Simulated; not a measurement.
**BaPd2As2**

The computed numbers are results of PBE with spin–orbit coupling (two-component spinors) in a plane-wave PAW code at 420 eV, 6×6×6 k-mesh, Gaussian smearing of 0.05 eV; PAW files: the program's generated set soft_2.

```cif
data_structure
_symmetry_space_group_name_H-M 'P4/mmm'
_symmetry_Int_Tables_number 123
_cell_length_a 4.3892
_cell_length_b 4.3892
_cell_length_c 5.8312
_cell_angle_alpha 90.000
_cell_angle_beta 90.000
_cell_angle_gamma 90.000
_cell_volume 112.34
loop_
_atom_site_label
_atom_site_type_symbol
_atom_site_symmetry_multiplicity
_atom_site_Wyckoff_symbol
_atom_site_fract_x
_atom_site_fract_y
_atom_site_fract_z
_atom_site_occupancy
As1 As 2 h 0.50000 0.50000 0.73255 1
Ba1 Ba 1 a 0.00000 0.00000 0.00000 1
Pd1 Pd 2 e 0.50000 0.00000 0.50000 1
```

The chain of runs began from a structure of the Materials Project database, expanded in volume; all values here are this work's own. Such entries can be computed or ordered models and not known phases.

Question: Which orbitals carry the states at the Fermi level, and how many states are there?

Answer: Within 0.1 eV of it: Pd 4d 50 %, As 4p 47 % (shares among the projected shells). The Fermi level sits on a steep edge: the density of states is 5.3, 1.9 and 1.6 states/eV per cell at −0.1, 0 and +0.1 eV.

Density of states (tetrahedra, averaged over 0.4 eV; states/eV per cell of 5 atoms; energy in eV from the Fermi level; projections on Löwdin-orthogonalised atomic orbitals, summed over sites):

```tsv
E	total	Pd 4d	As 4p	Ba 6s	As 4s	Ba 5p
-5.65	0.3	0.1	0.1	0.0	0.0	0.0
-5.25	2.2	0.6	1.3	0.1	0.1	0.0
-4.85	3.1	0.9	1.8	0.1	0.1	0.0
-4.45	3.7	1.7	1.7	0.1	0.1	0.0
-4.05	5.3	2.8	2.1	0.1	0.1	0.0
-3.65	5.9	3.6	2.0	0.0	0.1	0.0
-3.25	3.4	2.2	0.9	0.1	0.1	0.0
-2.85	6.6	5.4	0.9	0.1	0.0	0.0
-2.45	10.2	8.3	1.5	0.1	0.1	0.0
-2.05	9.5	8.2	0.9	0.1	0.1	0.0
-1.65	5.3	4.3	0.7	0.1	0.1	0.0
-1.25	4.7	2.9	1.4	0.1	0.1	0.0
-0.85	2.2	1.0	1.0	0.0	0.0	0.0
-0.45	5.0	2.6	2.0	0.0	0.1	0.0
-0.05	3.0	1.4	1.3	0.0	0.0	0.0
0.35	1.4	0.4	0.7	0.0	0.0	0.0
0.75	1.2	0.2	0.6	0.0	0.0	0.0
1.15	1.4	0.3	0.6	0.1	0.0	0.0
1.55	2.1	0.3	0.7	0.1	0.1	0.0
1.95	2.7	0.3	0.8	0.1	0.1	0.0
2.35	1.9	0.2	0.6	0.1	0.1	0.0
2.75	2.3	0.1	0.4	0.1	0.1	0.0
3.15	2.9	0.2	0.5	0.2	0.1	0.0
3.55	3.2	0.1	0.4	0.2	0.1	0.0
3.95	3.5	0.1	0.4	0.2	0.0	0.0
4.35	4.0	0.1	0.5	0.1	0.0	0.0
4.75	4.1	0.1	0.5	0.3	0.0	0.0
5.15	4.3	0.1	0.4	0.3	0.0	0.0
```

Run time: the run behind this (5 atoms in its input, 3 SCF iterations) needed 3.5 min of wall time on 4 threads of Arm Neoverse V2, with a peak memory of 2.1 GiB. Launch command: `dft run input.yaml --threads 4 --pin off --max-ram 7168MiB --backend cpu --events-out ev --progress --plain --runs-dir out`. The host was shared, and the program was a development build.
